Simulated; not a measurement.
VO2:

```
V O
1.0
     2.93298    0.00000    0.00000
     1.13605    7.27144    0.00000
     1.28528   -0.00142    7.30289
V O
4 8
Cartesian
  2.5254 5.9537 3.5158
  4.0661 3.7692 5.9845
  1.2882 3.5008 1.3184
  2.8289 1.3164 3.7871
  2.5666 4.6100 6.9098
  3.9624 6.8791 2.6753
  2.7877 2.6600 0.3931
  1.3919 0.3909 4.6276
  1.2069 2.1534 2.7788
  2.6041 4.5153 2.1449
  2.7503 2.7547 5.1580
  4.1474 5.1166 4.5241
```

The cell comes from a database or a generator and needn't be the stable form of this composition.

| Quantity | Value |
| --- | --- |
| Program | unnamed code |
| Task | relaxation of cell and atoms |
| Functional | PBEsol |
| Dispersion | D4 |
| Potentials or basis | built-in PAW |
| Cutoff | 420 eV (not typed: the program's choice for these potentials) |
| k mesh | 9 × 4 × 4 |
| Occupations | fermi-dirac, width 0.05 eV |
| Spin | collinear spin, ferromagnetic start |
| Starting moments | [2.0, 2.0, 2.0, 2.0, 0.0, 0.0, 0.0, 0.0, 0.0, 0.0, 0.0, 0.0] μB |

At the start: volume 12.98 Å³/atom.

**Question.** Where does the relaxation end?

**Answer.** It ends after 13 steps and the volume is 11.53 Å³/atom (-11.2 %); space group I4/m (No. 87, to 0.05 Å); moment 4.00 μB per cell.

The path:
```csv
step,energy change (eV),largest force (eV/Å),volume (Å³)
1,0.0000,0.9889,155.75
2,-0.7272,0.6947,145.90
3,-1.0220,0.4716,136.56
4,-1.0223,1.0634,139.03
5,-1.0343,0.6798,138.63
6,-1.1506,0.0972,139.91
7,-1.1609,0.0251,139.17
8,-1.1620,0.0152,138.97
9,-1.1619,0.0045,139.00
10,-1.1223,0.0042,139.00
11,-1.1267,0.0121,138.32
12,-1.1266,0.0011,138.34
13,-1.1237,0.0011,138.34
```

Final structure:
```xyz
12
Lattice="2.8021 0.0632 0.0346 1.2421 7.0553 0.0163 1.3141 0.0293 7.0418" Properties=species:S:1:pos:R:3 pbc="T T T"
V     2.6322    5.7989    3.2678
V     4.0464    3.8834    5.7889
V     1.3120    3.2644    1.3039
V     2.7261    1.3490    3.8249
O     2.6166    4.5837    6.7593
O     4.0201    6.8179    2.5523
O     2.7418    2.5641    0.3335
O     1.3383    0.3299    4.5405
O     1.3211    2.0972    2.7003
O     2.6784    4.4027    2.1012
O     2.6800    2.7452    4.9916
O     4.0373    5.0507    4.3925
```

Caveat: the plane-wave basis is chosen anew once the cell has moved, so the energies of steps on either side of that aren't comparable; the pressure holds a Pulay correction of +0.8 GPa for the finite cutoff; the PAW data sets come from PBE, with cores solved anew for the run's functional, which leaves a small shift of forces and pressure.

Run time: the PBEsol+D4 cell relaxation behind this (12 atoms in its input) needed 14 min of wall time on 4 threads of Intel Xeon at 2.5 GHz (Skylake/Cascade Lake), with a peak memory of 1.4 GiB. The command was `dft run input.yaml --threads 4 --pin off --max-ram 11264MiB --backend cpu --events-out ev --progress --plain --runs-dir out`. The host was shared with other jobs. The program was a development build.
